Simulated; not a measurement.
# GaP (P6_3mc): settings compared

The runs below take GaP through phonons, single point, equation of state, band structure, with r2SCAN, SVWN5, PBE.

Everything below comes from runs of the program. Logs are shortened: lines on timing, memory, paths and dates and some standing lists are left out, and cuts for length are marked.

**1. The crystal as given**

Symmetry: P6_3mc, No. 186, hexagonal system. The conventional cell has a = 3.842 Å, b = 3.842 Å, c = 6.333 Å, α = 90.00°, β = 90.00°, γ = 120.00°. Ga (site symmetry 3m) is surrounded by 4 P at 2.36 to 2.37 Å. P (site symmetry 3m) is surrounded by 4 Ga at 2.36 to 2.37 Å.

Measurements of this composition are mostly on another form, of space group No. 216.

**2. Phonons, r2SCAN**

Input file input.yaml:

```yaml
crystal:
  lattice:
    - [3.8417188846, 0.0, 0.0]
    - [-1.9208594423, 3.3270261483, 0.0]
    - [0.0, 0.0, 6.33293273]
  atoms:
    - { symbol: Ga, position: [0.3333333333, 0.6666666667, 5.449e-05] }
    - { symbol: Ga, position: [0.6666666667, 0.3333333333, 0.50005449] }
    - { symbol: P, position: [0.3333333333, 0.6666666667, 0.37394551] }
    - { symbol: P, position: [0.6666666667, 0.3333333333, 0.87394551] }
hamiltonian:
  xc: r2scan
  pseudopotentials: { kind: paw }
kpoints:
  mp_grid: { grid: [7, 7, 4] }
scf:
  occupations: { method: fixed }
phonons:
  method: dfpt
  dielectric: true
  rigid_motions: translations
```

Potentials or basis: built-in PAW.

Command:

```
dft run input.yaml --threads 2 --pin off --max-ram 5120MiB --backend cpu --events-out ev --progress --plain --runs-dir out
```

The log of the run:

```text
Warning: RAYON_NUM_THREADS=2 ignored (pool sized by the plan → 2); use --threads N
Engine: dft, x86_64-unknown-linux-gnu
Pseudopotentials: kind: paw
Pseudopotential: Ga, paw, valence charge 13, recommended cutoff 500 eV (meta_gga), Ga.paw
Pseudopotential: P, paw, valence charge 5, recommended cutoff 500 eV (meta_gga), P.paw
Functional definition: r2SCAN
  parameter k0 = 0.174
  parameter k1 = 0.065
  parameter a1 = 4.9479
  exchange = r2scan_x(k0 = k0, k1 = k1, a1 = a1)
  correlation = r2scan_c
Crystal: 4 atoms, lattice volume = 80.944 Å³
Basis set: ecut = 500 eV, 2033 PW (Γ), exchange–correlation on 150×150×240 points (125 copies of the dense FFT grid, shifted against one another)
Bands: 22, of which v1, the nominal top of the filled ones, is band 18 counted from 1 (17 counted from 0)
Symmetry: 12 space group operations
k-points: 60 of 196 (irreducible under 2 space group operations, time reversal used)
Non-local potential: Ga, projectors of the file, l = 0: 2, l = 1: 2, l = 2: 3, l = 3: 1
Non-local potential: P, projectors of the file, l = 0: 2, l = 1: 2, l = 2: 2
PAW form: soft (Blöchl's): semilocal exchange-correlation on the pseudo side does not see the compensation charge
PAW frozen core: Ga, regenerated for the run's functional (the file was generated under x = pbe(κ = 0.804, μ = 0.2195149727645171), c = pbe(β = 0.06672455060314922))
PAW frozen core: P, regenerated for the run's functional (the file was generated under x = pbe(κ = 0.804, μ = 0.2195149727645171), c = pbe(β = 0.06672455060314922))
PAW one-centre angular grid: Ga, 590 points (default); XC on 160 Gauss nodes
PAW one-centre angular grid: P, 302 points (default); XC on 160 Gauss nodes
Initial density: superposition of atomic densities (neutral atoms: chi_scale 0, normalization atom), corrected by the library's trained network
Initial wavefunctions: pseudopotential atomic-orbital guess
Functional: x = r2scan, c = r2scan; τ floored in thin density (d = 2e-4 eV/Å³)
SCF iter   1: F=—  HF=-9100.907027 eV  |F-HF|=—  |Δ(HF+E_count)|=         —  Δρ=8.88e-3  dr2=3.77e-2  dr2_τ=1.48e-2  ethr=1.77e-3  ⟨swp⟩=5.0  Hψ=5585  notcnv=0  defer=118
preconditioner: auto → Resta (q_TF=auto, 2.384 Å⁻¹)  ε∞=3.8  [insulator: Δε(μ)=1.655 eV  Ē_g=14.734 eV  n_scr=22 (ndim 8)  ℏωp=24.8 eV  f_vac=0.022  ε∞_Penn≈3.8]
SCF iter   2: F=—  HF=-9100.925737 eV  |F-HF|=—  |Δ(HF+E_count)|=   1.87e-2  Δρ=2.16e-3  dr2=2.15e-3  dr2_τ=1.92e-4  ethr=1.05e-4  ⟨swp⟩=2.8  Hψ=3090  notcnv=0  defer=120
SCF iter   3: F=—  HF=-9100.924613 eV  |F-HF|=—  |Δ(HF+E_count)|=   1.12e-3  Δρ=1.98e-3  dr2=1.32e-3  dr2_τ=2.46e-5  ethr=5.97e-6  ⟨swp⟩=2.2  Hψ=2540  notcnv=0  defer=120
SCF iter   4: F=—  HF=-9100.924751 eV  |F-HF|=—  |Δ(HF+E_count)|=   1.38e-4  Δρ=2.98e-4  dr2=4.20e-5  dr2_τ=1.74e-6  ethr=3.68e-6  ⟨swp⟩=2.0  Hψ=1442  notcnv=0  defer=120
SCF iter   5: F=—  HF=-9100.924766 eV  |F-HF|=—  |Δ(HF+E_count)|=   1.50e-5  Δρ=5.62e-5  dr2=2.15e-6  dr2_τ=2.23e-7  ethr=1.17e-7  ⟨swp⟩=2.0  Hψ=1726  notcnv=0  defer=114
SCF iter   6: F=—  HF=-9100.924768 eV  |F-HF|=—  |Δ(HF+E_count)|=   2.28e-6  Δρ=7.32e-6  dr2=6.79e-8  dr2_τ=1.11e-9  ethr=5.96e-9  ⟨swp⟩=2.9  Hψ=2439  notcnv=0  defer=113
SCF iter   7: F=—  HF=-9100.924768 eV  |F-HF|=—  |Δ(HF+E_count)|=   2.96e-8  Δρ=1.50e-6  dr2=1.76e-9  dr2_τ=5.80e-11  ethr=1.88e-10  ⟨swp⟩=2.0  Hψ=2400  notcnv=0  defer=113
SCF iter   8: F=-9100.924768 eV  HF=-9100.924768 eV  |F-HF|=5.46e-12  |Δ(HF+E_count)|=   1.13e-9  Δρ=3.20e-7  dr2=8.75e-11  dr2_τ=1.41e-12  ethr=1.00e-12  ⟨swp⟩=11.1  Hψ=9874  notcnv=0
SCF 1 converged in 8 iterations: F = -9100.924768 eV  dr2 = 8.75e-11
NSCF: frozen V_eff on 6 k-points
DFPT response loops at Γ: preconditioner auto → Resta (q_TF=auto, 2.384 Å⁻¹)  ε∞=5.9 (no band partly filled); β = 1.00, the filter's whole step (`scf.mixing.beta` (0.50) is not read by the response loops at its default; to damp them type it under 1.00, their step now; it binds the ground state too); Broyden in place of MSR1
── the response to a field inside a basis, on 10×10×6 k-points: an SCF that follows is theirs, and a resumed run solves both again ──
Bands: 19, of which v1, the nominal top of the filled ones, is band 18 counted from 1 (17 counted from 0)
k-points: 90 of 600 (irreducible under 4 space group operations, time reversal used)
Initial density: handed on by an earlier stage of this run
Initial wavefunctions: pseudopotential atomic-orbital guess (no wavefunctions were taken with the density)
Eigensolver: Dense (90 Hₖ)
SCF iter   1: F=—  HF=-9100.918675 eV  |F-HF|=—  |Δ(HF+E_count)|=         —  Δρ=1.32e-4  dr2=1.31e-5  dr2_τ=6.26e-7  ethr=1.00e-1
preconditioner: auto → Resta (q_TF=auto, 2.384 Å⁻¹)  ε∞=4.4  [insulator: Δε(μ)=1.883 eV  Ē_g=13.384 eV  n_scr=22 (ndim 8)  ℏωp=24.8 eV  f_vac=0.021  ε∞_Penn≈4.4]
SCF iter   2: F=—  HF=-9100.918677 eV  |F-HF|=—  |Δ(HF+E_count)|=   2.12e-6  Δρ=8.02e-5  dr2=4.27e-6  dr2_τ=1.63e-7  ethr=3.64e-8
SCF iter   3: F=—  HF=-9100.918679 eV  |F-HF|=—  |Δ(HF+E_count)|=   1.44e-6  Δρ=2.80e-5  dr2=6.25e-7  dr2_τ=1.25e-8  ethr=1.19e-8
SCF iter   4: F=-9100.918679 eV  HF=-9100.918679 eV  |F-HF|=2.03e-8  |Δ(HF+E_count)|=   1.33e-7  Δρ=7.10e-6  dr2=5.69e-8  dr2_τ=1.34e-9  ethr=1.74e-9
SCF 1 converged in 4 iterations: F = -9100.918679 eV  dr2 = 5.69e-8
DFPT response loops at Γ: preconditioner auto → Resta (q_TF=auto, 2.384 Å⁻¹)  ε∞=5.6 (no band partly filled); β = 1.00, the filter's whole step (`scf.mixing.beta` (0.50) is not read by the response loops at its default; to damp them type it under 1.00, their step now; it binds the ground state too); Broyden in place of MSR1
WARN: field response: ε∞ stands inside a basis, on 10×10×6 points; the force constants stand on the 7×7×4 k-mesh, whose period is 9.20 times the interband length at k = (0.0000, 0.0000, 0.0000), direct gap 1.736 eV, under 14: take them and everything formed from them as unconverged, and compare with a denser kpoints.mp_grid
SCF converged after 8 iterations
Free energy (F): -9100.924768 eV
Harris-Foulkes:  -9100.924768 eV  (|F-HF|=5.46e-12)
Internal energy: -9100.924768 eV  (E = F + TS)
E sigma→0 (E₀):  -9100.924768 eV
Fermi energy:    7.008012 eV
--- Per-component energies (eV) ---
  E_band       = -135.238872
  E_kinetic    = 371.051399
  E_local      = -4410.186232  (includes V_loc(G=0)·N_el)
  E_nonlocal   = 920.997658
  E_hartree    = 2043.396113
  E_xc         = -241.979082
  E_vxc        = -249.653219  (∫ρ·V_xc dr)
  E_paw        = -5159.780357  (= ΣΔE_a)
  E_vpaw       = -866.258924  (= ΣTr[D̂ρ^β])
  E_aug_tail   = -0.000085  (compensation charges beyond the density's cutoff)
  E_vtau       = 12.018622  (kinetic-family band-sum trace: ∫τ·v_τ [+ j·A + Jᵃ·Aᵃ] dr)
  E_ewald      = -2622.936358
  E_core_change = -1.487824  (= ΣΔE_core)
  E_smearing   = -0.000000  (= −TS)
  E_closure    = 0.000000  (closes the sum)
  Σ components = -9100.924768   (vs F -9100.924768, Δ=0.00e0)
--- Band table (eV; the first three rows and the last of 60) ---
  k-point 0: bands = ["-8.1853", "-8.0908", "-8.0857", "-8.0857", "-8.0695", "-8.0695", "-7.9886", "-7.9886", "-7.9678", "-7.9678", "-6.1346", "-3.9868", "0.0343", "5.7055", "5.7055", "6.8169", "7.0080", "7.0080", "8.7442", "9.3862", "10.9275", "10.9275"]
  k-point 1: bands = ["-8.1728", "-8.1065", "-8.0838", "-8.0838", "-8.0723", "-8.0723", "-7.9851", "-7.9851", "-7.9704", "-7.9704", "-5.9233", "-4.4936", "0.9286", "5.2016", "5.8595", "5.8595", "6.7667", "6.7667", "8.9516", "10.1825", "11.1491", "11.1491"]
  k-point 2: bands = ["-8.1411", "-8.1411", "-8.0785", "-8.0785", "-8.0785", "-8.0785", "-7.9773", "-7.9773", "-7.9773", "-7.9773", "-5.3254", "-5.3254", "2.8870", "2.8870", "6.2722", "6.2722", "6.2722", "6.2722", "9.5427", "9.5427", "11.7303", "11.7303"]
  k-point 59: bands = ["-8.2052", "-8.1786", "-8.0616", "-8.0588", "-8.0409", "-8.0381", "-7.9953", "-7.9878", "-7.9750", "-7.9647", "-4.4005", "-3.3146", "0.3352", "1.6674", "3.2247", "3.7819", "4.8440", "5.4261", "9.6980", "10.6445", "11.2773", "11.9305"]
--- Phonons (Γ-DFPT): 4 representative perturbations + reference, on 60 of 196 k-points (Σ response iterations 28) ---
  k mesh reduced under 2 symmetry operations, with k and −k counted as one. Each operation leaves every solved perturbation unchanged. A smaller set is not considered because the functional reads the kinetic-energy density
  ASR residual: 2.296e-4 → 0.000e0 eV/Å²; symmetrization residual: 7.712e-6 eV/Å²
  ASR residual per site (eV/Å²): 1.16e-4 1.16e-4 2.30e-4 2.30e-4
  Γ frequencies (cm⁻¹): 0.00 0.00 0.00 81.54 81.54 233.72 351.21 351.21 357.59 360.88 360.88 375.26
  ε∞ (high-frequency dielectric tensor):
        9.055327     0.000000     0.000000
        0.000000     9.055327     0.000000
       -0.000000     0.000000     9.431357
  ε⁰ (static dielectric tensor: ions relaxed, cell fixed):
       10.868277     0.000000     0.000000
        0.000000    10.868277     0.000000
        0.000000     0.000000    11.580886
  ε⁰ − ε∞ (ionic part):
        1.812950     0.000000     0.000000
        0.000000     1.812950     0.000000
        0.000000     0.000000     2.149528
  softest optical mode at Γ: 81.54 cm⁻¹; the repairs (sum rule, projections) moved no ω² at Γ by more than (1.68 cm⁻¹)²
  Born effective charges Z* (e; rows j = field, columns β = displacement):
    site 0:
         2.04080    0.00000    0.00000
         0.00000    2.04080    0.00000
         0.00000   -0.00000    2.20189
    site 1:
         2.04080    0.00000   -0.00000
        -0.00000    2.04080   -0.00000
         0.00000    0.00000    2.20189
    site 2:
        -2.04080   -0.00000   -0.00000
        -0.00000   -2.04080    0.00000
        -0.00000   -0.00000   -2.20189
    site 3:
        -2.04080    0.00000    0.00000
         0.00000   -2.04080    0.00000
        -0.00000    0.00000   -2.20189
  Z* charge neutrality: 7.406e-3 e pre-enforcement
  solved inside a basis spanned on kpoints, on 10×10×6 k-points, its susceptibility summed on 14×14×8: ε∞ is read to err by 4.4e-2, Z* by 1.9e-2 e (field_mesh: kpoints solves on kpoints); Z* is corrected for what the basis lacks
  optical modes at Γ without the LO–TO term, one row a degenerate level:
      ω (cm⁻¹)  modes    IR ((D/Å)²/amu)
         81.54      2             0.0000
        233.72      1             0.0000
        351.21      2             0.0000
        357.59      1            10.4311
        360.88      2            17.9213
        375.26      1             0.0000
  optical modes at Γ + LO–TO along q̂ = [1.0000, 0.0000, 0.0000]:
      ω (cm⁻¹)  modes    IR ((D/Å)²/amu)
         81.54      2             0.0000
        233.72      1             0.0000
        351.21      2             0.0000
        357.59      1            10.4311
        360.88      1             8.9607
        375.26      1             0.0000
        395.36      1             8.9607
  optical modes at Γ + LO–TO along q̂ = [0.0000, 1.0000, 0.0000]:
      ω (cm⁻¹)  modes    IR ((D/Å)²/amu)
         81.54      2             0.0000
        233.72      1             0.0000
        351.21      2             0.0000
        357.59      1            10.4311
        360.88      1             8.9607
        375.26      1             0.0000
        395.36      1             8.9607
  optical modes at Γ + LO–TO along q̂ = [0.0000, 0.0000, 1.0000]:
      ω (cm⁻¹)  modes    IR ((D/Å)²/amu)
         81.54      2             0.0000
        233.72      1             0.0000
        351.21      2             0.0000
        360.88      2            17.9213
        375.26      1             0.0000
        396.25      1            10.4311
```

Run time: 100 s. Hardware: 2 threads of AMD EPYC 9B45 (Zen 5), shared host; peak memory 2 GiB.

What came out:

```yaml
Free_energy: -9100.9248 eV
Band_gap_on_the_k_mesh: 1.74 eV, direct
Electronic_dielectric_tensor_diagonal: 9.06, 9.06, 9.43
Born_charges_mean_of_the_diagonal: Ga +2.09; P -2.09 e
Highest_phonon_frequency_at_Γ_LO-TO_splitting_left_out: 375 cm⁻¹
Static_dielectric_tensor_diagonal: 10.87, 10.87, 11.58
```

Levels at points of the mesh, in eV from the valence-band top:
| k point | band 16 | band 17 | band 18 | band 19 | band 20 | band 21 |
| --- | --- | --- | --- | --- | --- | --- |
| (0.00, 0.00, 0.00) | -0.19 | 0.00 | 0.00 | 1.74 | 2.38 | 3.92 |
| (0.00, 0.00, -0.50) | -0.74 | -0.74 | -0.74 | 2.53 | 2.53 | 4.72 |

Phonon frequencies in cm⁻¹ (negative: imaginary):
| q point | frequencies |
| --- | --- |
| (0.000, 0.000, 0.000) | 0 0 0 82 82 234 351 351 358 361 361 375 |

Electronic dielectric tensor:
```
9.06 0.00 0.00
0.00 9.06 0.00
0.00 0.00 9.43
```

Born effective charge tensors (e):
atom 1, Ga
```
2.04 0.00 0.00
0.00 2.04 0.00
0.00 0.00 2.20
```
atom 2, Ga
```
2.04 0.00 0.00
0.00 2.04 0.00
0.00 0.00 2.20
```
atom 3, P
```
-2.04  0.00  0.00
 0.00 -2.04  0.00
 0.00  0.00 -2.20
```
atom 4, P
```
-2.04  0.00  0.00
 0.00 -2.04  0.00
 0.00  0.00 -2.20
```

Static dielectric tensor, electrons and zone-centre modes:
```
10.87  0.00  0.00
 0.00 10.87  0.00
 0.00  0.00 11.58
```

Caveat: odd divisions of the mesh miss points on the zone boundary, where band edges often lie, so the gap on the mesh can be too wide; the PAW data sets come from PBE, with cores solved anew for the run's functional, which leaves a small shift of forces and pressure.

(Part 1 of 2 ends here.)
